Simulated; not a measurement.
Input and command of a plane-wave DFT calculation:

```yaml
crystal:
  lattice:
    - [3.053, 0.0, 0.0]
    - [0.0, 3.053, 0.0]
    - [0.0, 0.0, 3.389]
  atoms:
    - { symbol: Ta, position: [0.5, 0.5, 0.5] }
    - { symbol: Ru, position: [-0.0094554581, -0.0094554581, -0.0085180034] }
basis:
  ecutwfc: 420
kpoints:
  mp_grid: { grid: [16, 16, 14] }
hamiltonian:
  xc: pbesol
scf:
  occupations: { method: gaussian, width: 0.15 }
output:
  forces: true
  stress: true
  eigenvalues: true
```

```bash
dft run input.yaml --threads 1 --pin off --max-ram 2560MiB --backend cpu --events-out ev --progress --plain --runs-dir out
```

Processor: Intel(R) Xeon(R) Processor @ 2.50GHz (Skylake/Cascade Lake), 1 thread, on a host shared with other jobs.

**Question.** Estimate time, memory and problem size.

**Answer.** About 71 s on 1 thread of Intel(R) Xeon(R) Processor @ 2.50GHz (Skylake/Cascade Lake) (shared host), peak memory 0.85 GiB. It solves 19 bands at 962 k points (the mesh reduced by symmetry) with about 643 plane waves, in 6 SCF iterations.
